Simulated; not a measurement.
Crystal: Fe.

```
Fe
1.0
     0.00000    1.94174    1.96511
     1.49844    0.00000    1.96511
     1.49844    1.94174    0.00000
Fe
1
Direct
  0.00000 0.00000 0.00000
```

```yaml
Program: an electronic-structure code
Task: single point
Functional: PBE
Potentials_or_basis: all-electron LAPW, scalar-relativistic
Cutoff: 316 eV (chosen from the basis error)
Basis_error_allowed: 0.001 eV/atom
k_mesh: 13 × 13 × 13
Occupations: fermi-dirac, width 0.05 eV
Spin: collinear spin, ferromagnetic start
Starting_moments: "[3.0] μB"
```

On this cell: pressure -1.3 GPa; net moment 2.16 μB per cell; site moments Fe +2.22 μB; band gap on the k mesh none (metal or under the smearing width).

The same run follows on a disturbed copy (cell strained at random at fixed volume):

```
Fe
1.0
     0.02266    1.95064    1.98371
     1.54059    0.03774    1.96369
     1.53438    1.92558    0.04203
Fe
1
Direct
  0.00146 0.98934 0.00323
```

Question: What changes?

Answer: The energy (extrapolated to zero smearing) moves by +15.3 meV/atom; pressure -0.2 GPa; net moment 2.20 μB per cell; site moments Fe +2.25 μB; band gap on the k mesh none (metal or under the smearing width).

Stress tensor (GPa, compression positive):
```
-6.85 -0.94 -1.11
-0.94  4.18 -2.65
-1.11 -2.65  2.12
```

Of two timed runs behind this (PBE single point), the shorter took 74 s of wall time and the longer 3.8 min, on 2 threads of Intel Xeon at 2.5 GHz (Skylake/Cascade Lake). Launch command: `dft run input.yaml --threads 2 --pin off --max-ram 6144MiB --backend cpu --events-out ev --progress --plain --runs-dir out`. The hosts were shared, so the times are rough. The program was a development build.
